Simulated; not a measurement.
The system is MgAl2C2.

```xyz
5
Lattice="3.3770 0.0000 0.0000 -1.6885 2.9246 0.0000 0.0000 0.0000 5.8170" Properties=species:S:1:pos:R:3 pbc="T T T"
Al    1.6885    0.9749    3.6222
Al    0.0000    1.9497    2.1948
Mg    0.0000    0.0000    0.0000
C     1.6885    0.9749    1.5438
C     0.0000    1.9497    4.2732
```

| Quantity | Value |
| --- | --- |
| Program | unnamed code |
| Task | single point |
| Functional | PBE |
| Potentials or basis | built-in PAW |
| Cutoff | 420 eV (not typed: the program's choice for these potentials) |
| k mesh | 9 × 9 × 5 |
| Occupations | fermi-dirac, width 0.05 eV |
| Spin | no spin polarisation |

On this cell: pressure 3.1 GPa; largest force 3.069 eV/Å; band gap on the k mesh 1.64 eV, indirect (least direct gap 2.58 eV).

The same run follows on a disturbed copy (atoms moved at random, drawn with an rms of 0.05 Å):

```
CELL_PARAMETERS angstrom
3.37700 0.00000 0.00000
-1.68850 2.92457 0.00000
0.00000 0.00000 5.81700
ATOMIC_POSITIONS crystal
Al 0.64301 0.30830 0.62562
Al 0.32966 0.65056 0.37311
Mg 0.02420 0.02226 0.00541
C 0.66109 0.33667 0.26472
C 0.32234 0.65709 0.73446
```

Problem. What changes?

Solution. The energy moves by -8.9 meV/atom; pressure 3.0 GPa; largest force 2.935 eV/Å; band gap on the k mesh 1.56 eV, indirect (least direct gap 2.59 eV).

Forces in eV/Å, atoms in the order of the input:
```
Al   0.465  0.748  2.800
Al  -0.669  0.471 -2.398
Mg  -0.157 -0.274 -0.274
C    0.413 -0.561  0.701
C   -0.051 -0.384 -0.829
```

Stress tensor (GPa, compression positive):
```
 3.65 -1.47  0.43
-1.47  3.98  1.18
 0.43  1.18  1.24
```

Caveats: odd divisions of the mesh miss points on the zone boundary, where band edges often lie, so the gap on the mesh can be too wide; forces of over 1 eV/Å show positions far from the minimum, so gaps and moduli don't describe the material at rest (some runs).

A k mesh can miss the band edges.

Run times: of two timed runs behind this (PBE single point; inputs of 5 atoms), the shorter needed 1.4 s of wall time and the longer 6.4 s, on 2 threads of Arm Neoverse V2. Launch command: `dft run input.yaml --threads 2 --pin off --max-ram 5120MiB --backend cpu --events-out ev --progress --plain --runs-dir out`. The hosts were shared, and the program was a development build.
